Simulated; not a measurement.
In2O3 at a changed volume — field gradients at the nuclei

The cell is a structure deposited in the COD, relaxed with PBE at fixed cell and then changed (volume scaled by 0.98, ions relaxed).

```
In O
1.0
     2.72509    1.57333    4.80420
    -2.72509    1.57333    4.80420
     0.00000   -3.14666    4.80420
In O
4 6
Direct
  0.35819 0.35819 0.35819
  0.14181 0.14181 0.14181
  0.64181 0.64181 0.64181
  0.85819 0.85819 0.85819
  0.54532 0.95468 0.25000
  0.25000 0.54532 0.95468
  0.95468 0.25000 0.54532
  0.45468 0.04532 0.75000
  0.75000 0.45468 0.04532
  0.04532 0.75000 0.45468
```

Sites (sets of like atoms) are named by element and the number of their first atom in this list.

All values are calculated (DFT, PBE, plane waves and PAW, scalar-relativistic, 420 eV cutoff, Γ-centred 7×7×7 k-points, Fermi–Dirac smearing 0.02 eV), not measured.

V_zz is the principal component of the electric field gradient with the largest magnitude, η = (V_xx − V_yy)/V_zz and C_Q = eQV_zz/h.

¹¹³In: I = 9/2, Q = 761.0 mb; 17O: I = 5/2, Q = -25.58 mb. Q values from Pyykkö, Mol. Phys. 116, 1328 (2018).

Q: Which values are expected at the nuclei?

A: 

```
site  atoms (order as listed)          first shell  V_zz (10²¹ V/m²)     η  C_Q (MHz)
  In               1, 2, 3, 4   6 O at 2.10–2.24 Å              5.00  0.00       92.0
   O        5, 6, 7, 8, 9, 10  4 In at 2.10–2.24 Å             -4.26  0.57       2.63
```

An axis of threefold or higher order runs through In, so V_zz lies along it and η is zero.

Without spin–orbit coupling (the program notes it for In) the gradients can shift by some per cent, and by up to a factor of two, as the program warns. At this changed cell the PBE pressure is 12 GPa.

The relaxation (2 steps) took 8.5 s of wall time (31 s of CPU time) and 0.64 GiB at its peak, on 4 threads of Arm Neoverse V2 (aarch64; 8 cores open to the job, memory cap 8.0 GiB, no GPU), a shared host with a load of 0.5 a core.
